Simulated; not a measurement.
**HfS3: the band gap up the ladder of functionals**

One table from this session's results is given with a row withheld; the runs are named, their logs left out.

Code: an electronic-structure code. PAW datasets, plane waves. Computed at 0 K without zero-point motion; spin polarisation is off.

## The system as given

The cell was relaxed beforehand with r2SCAN+rVV10.

Space group P2_1/m (No. 11), monoclinic; a = 5.104 Å, b = 3.597 Å, c = 8.985 Å, β = 97.4° in the conventional setting, 20.44 Å³ an atom. Around Hf lie 8 S at 2.58–2.71 Å; around S lie 1 S at 2.08 Å and 2 Hf at 2.60 Å; around S lie 4 Hf at 2.58–2.71 Å; around S lie 1 S at 2.08 Å and 2 Hf at 2.59 Å.

As a file:

```cif
data_structure
_symmetry_space_group_name_H-M 'P 1'
_symmetry_Int_Tables_number 1
_cell_length_a 5.1036
_cell_length_b 3.5972
_cell_length_c 8.9846
_cell_angle_alpha 90.000
_cell_angle_beta 97.435
_cell_angle_gamma 90.000
_cell_volume 163.56
loop_
_atom_site_label
_atom_site_type_symbol
_atom_site_fract_x
_atom_site_fract_y
_atom_site_fract_z
_atom_site_occupancy
Hf1 Hf 0.28505 0.75000 0.65473 1
Hf2 Hf 0.71495 0.25000 0.34527 1
S1 S 0.87675 0.75000 0.16991 1
S2 S 0.12325 0.25000 0.83009 1
S3 S 0.23768 0.25000 0.44668 1
S4 S 0.76232 0.75000 0.55332 1
S5 S 0.53020 0.25000 0.82764 1
S6 S 0.46980 0.75000 0.17236 1
```

The first run:

Contents of input.yaml:

```yaml
crystal:
  lattice:
    - [5.1035873622, 0.0, 0.0101813935]
    - [0.0, 3.5972071691, 0.0]
    - [-1.1803783867, 0.0, 8.9067318594]
  atoms:
    - { symbol: Hf, position: [0.2850505194, 0.75, 0.654731948] }
    - { symbol: Hf, position: [0.7149494806, 0.25, 0.345268052] }
    - { symbol: S, position: [0.8767473744, 0.75, 0.1699147618] }
    - { symbol: S, position: [0.1232526256, 0.25, 0.8300852382] }
    - { symbol: S, position: [0.2376784845, 0.25, 0.4466781039] }
    - { symbol: S, position: [0.7623215155, 0.75, 0.5533218961] }
    - { symbol: S, position: [0.5301971982, 0.25, 0.827640709] }
    - { symbol: S, position: [0.4698028018, 0.75, 0.172359291] }
kpoints:
  mp_grid: { grid: [6, 8, 4] }
  band_path:
    path:
      - [0.0, 0.0, 0.0]
      - [3.314503464991e-35, 0.5, 5.181528440553e-18]
      - [3.552153113445e-20, 0.5, 0.5]
      - [3.552153113445e-20, 6.45614825689e-35, 0.5]
      - [0.0, 0.0, 0.0]
      - [-0.5, 4.424506752759e-19, 0.5]
      - [-0.5, 0.5, 0.5]
      - [3.314503464991e-35, 0.5, 5.181528440553e-18]
      - [-0.5, 0.5, 1.014762579978e-16]
      - [-0.5, 4.424506752759e-19, 1.014762579978e-16]
      - [0.0, 0.0, 0.0]
    npoints: 10
hamiltonian:
  xc: pbe
scf:
  occupations: { method: fermi_dirac, width: 0.02 }
  n_extra_bands: 6
output:
  forces: true
  stress: true
  eigenvalues: true
  write_density: true
  write_potential: true
  elf: true
  volumetric_format: npy
```

Launch:

```bash
dft run input.yaml --threads 4 --pin off --max-ram 5529MiB --backend cpu --events-out ev --progress --plain --runs-dir out
```

Steps of the session up to this table: Band structure with PBE; Single point with r2SCAN; HSE06 at the same geometry; PBE+SOC; Single point with PBE0.

One table of the session follows, with a row left open; its other results are not shown here.

| level | gap (eV) |
| --- | --- |
| PBE | 1.09 |
| r2SCAN | 1.45 |
| HSE06 | 1.98 |
| PBE+SOC | ? |
| PBE0 | 2.70 |

Q: Estimate the row for PBE+SOC from the others.

**Answer.** gap (eV): 1.08. In the column «gap (eV)» it is the lowest.

Meshes: PBE 6×8×4, r2SCAN 6×8×4, HSE06 4×4×2, PBE+SOC 6×8×4, PBE0 4×4×2

The gap runs from 1.08 eV (PBE+SOC) to 2.70 eV (PBE0). PBE reaches 55 % of the HSE06 value, and r2SCAN 73 %. PBE0 lies 0.71 eV above HSE06, which differs from it by screening the long-range exchange.

Caveats from the session: Warnings in the runs' records: stress scf threshold loose, stress exchange threshold loose.

Run times: 5 timed runs behind this (inputs of 8 atoms) took 19 s to 2.6 min of wall time each (median 2 min), on 4 threads of Arm Neoverse V1. Of these: PBE band structure, 19 s; r2SCAN single point, 26 s; HSE06 single point, 2.4 min; PBE0 single point, 2.6 min. Each time covers all that its run computed. The hosts were shared, and the program was a development build.
